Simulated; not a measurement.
## YN under changes of volume

One of the cells (14.500 Å³/atom); the others are scaled copies at fixed shape and fractional positions:

```xyz
2
Lattice="0.0000 2.4385 2.4385 2.4385 0.0000 2.4385 2.4385 2.4385 0.0000" Properties=species:S:1:pos:R:3 pbc="T T T"
Y     0.0000    0.0000    0.0000
N     2.4385    2.4385    2.4385
```

* Program: an electronic-structure code
* Functional: PBE
* Potentials or basis: all-electron LAPW, scalar-relativistic
* Cutoff: 265 eV (chosen from the basis error)
* Basis error allowed: 0.0005 eV/atom
* k mesh: 9 × 9 × 9
* Occupations: fermi-dirac, width 0.05 eV
* Spin: no spin polarisation

| volume (Å³/atom) | energy over the lowest point (meV/atom) | pressure (GPa) | gap on the mesh (eV) |
| --- | --- | --- | --- |
| 13.630 | 49.72 | 15.0 | 0.12 |
| 13.920 | ? | ? | ? |
| 14.210 | 11.03 | 6.6 | 0.20 |
| 14.500 | 2.41 | 3.0 | 0.24 |
| 14.790 | 0.00 | -0.3 | 0.27 |
| 15.080 | 3.21 | -3.2 | 0.30 |
| 15.370 | 11.48 | -5.9 | 0.33 |

**Question.** What does the run at 13.920 Å³/atom give?

**Answer.** Energy over the lowest point 26.56 meV/atom; pressure 10.6 GPa; gap on the mesh 0.16 eV.

Worked out: A Birch-Murnaghan fit of order 3 (a polynomial in V^(-2/3)) to the other rows has its minimum at 14.76 Å³/atom with B0 = V·E''(V) = 159 GPa and B' = 4.2. It gives 26.55 meV/atom at 13.920 Å³/atom, against the run's 26.56, and -dE/dV = 10.6 GPa, against 10.6. A straight line through the other rows of the gap, of slope 1.74 eV per unit of ln V, gives 0.16 eV, against the run's 0.16.

Energies are extrapolated to zero smearing.

Caveats: an odd mesh through Γ misses points on the zone boundary, where band edges often lie. Spin-orbit coupling on Y is left out.

Run times: 7 timed runs behind this (PBE single point; inputs of 2 atoms) needed 4.9 to 7.2 s of wall time each (median 5.8 s), on one thread of Intel Xeon 6975P-C (Granite Rapids). Launch command: `dft run input.yaml --threads 1 --pin off --max-ram 2560MiB --backend cpu --events-out ev --progress --plain --runs-dir out`. The hosts were shared with other jobs. The program was a development build.
